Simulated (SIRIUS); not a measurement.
**CaHBr under changes of volume**

One of the cells (19.625 Å³/atom); the others are scaled copies at fixed shape and fractional positions:

```
Br Ca H
1.0
     3.85800    0.00000    0.00000
     0.00000    3.85800    0.00000
     0.00000    0.00000    7.91100
Br Ca H
2 2 2
Direct
  0.50000 0.00000 0.33000
  0.00000 0.50000 0.67000
  0.50000 0.00000 0.86000
  0.00000 0.50000 0.14000
  0.50000 0.50000 0.00000
  0.00000 0.00000 0.00000
```

| Item | Value |
| --- | --- |
| Program | SIRIUS 7.12.0 |
| Functional | LDA |
| Potentials or basis | all-electron FP-LAPW |
| Cutoff | 168 eV |
| Basis | apw+lo standard |
| k mesh | 7 × 7 × 4 |
| Occupations | fermi-dirac, width 0.05 eV |
| Spin | no spin polarisation |

```csv
volume (Å³/atom),energy over the lowest point (meV/atom),gap on the mesh (eV)
18.447,0.00,3.57
18.840,1.61,3.57
19.232,?,?
19.625,10.79,3.56
20.017,18.01,3.55
20.410,26.83,3.53
20.802,36.92,3.52
```

Task: What does the run at 19.232 Å³/atom give?

Result: Energy over the lowest point 5.26 meV/atom; gap on the mesh 3.56 eV.

Worked out: A Birch-Murnaghan fit of order 3 (a polynomial in V^(-2/3)) to the other rows has its minimum at 18.37 Å³/atom, just outside them, with B0 = V·E''(V) = 45 GPa and B' = 3.8 at fixed shape and positions, which overstates the stiffness. It gives 5.25 meV/atom at 19.232 Å³/atom, against the run's 5.26. A parabola through the other rows of the gap, of slope -0.275 eV per unit of ln V there, gives 3.57 eV, against the run's 3.56.

Energies are extrapolated to zero smearing.

Caveats: an odd mesh through Γ misses points on the zone boundary, where band edges often lie. Spin-orbit coupling on Br is left out.

Run times: 7 timed runs behind this (LDA equation of state; inputs of 6 atoms) needed 2.6 to 2.9 min of wall time each (median 2.8 min), on 2 threads of Arm Neoverse V2. The hosts were shared, so the times are rough.
